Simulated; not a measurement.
Input of a run:

Contents of input.yaml:

```yaml
crystal:
  lattice:
    - [1.3535998424, 0.7815012334, 4.2296453483]
    - [-1.3535998424, 0.7815012334, 4.2296453483]
    - [0.0, -1.5630024668, 4.2296453483]
  atoms:
    - { symbol: Pt, position: [0.5, 0.5, 0.5] }
    - { symbol: Ni, position: [0.0, 0.0, 0.0] }
hamiltonian:
  xc: pbe
  pseudopotentials: { kind: paw }
magnetization:
  spin_polarized: true
  initial_magnetization: 0.0
  spin_locking: { lock_magnetization: hard }
kpoints:
  mp_grid: { grid: [10, 10, 10] }
scf:
  occupations: { method: fermi_dirac, width: 0.05 }
  lower_state_search: "off"
output:
  forces: true
  stress: true
  eigenvalues: true
  write_density: true
  write_potential: true
  elf: true
  volumetric_format: npy
```

Potentials or basis: built-in PAW.

Launch:

```sh
$ dft run input.yaml --threads 2 --pin off --max-ram 5632MiB --backend cpu --events-out ev --progress --plain --runs-dir out
```

**Question.** Estimate the pressure.

**Answer.** 1.4 GPa.

Stress tensor (GPa, compression positive):
```
1.97 0.00 0.00
0.00 1.97 0.00
0.00 0.00 0.12
```

Caveat: the total moment is fixed, so each spin has its own Fermi level; the thresholds are loose for stress. The run has no spin-orbit coupling, so splittings on Pt are missing.

Cost: the PBE single point behind this (2 atoms in its input) needed 3.6 s of wall time on 2 threads of Arm Neoverse V2, with a peak memory of 0.38 GiB. The host was shared, and the program was a development build.
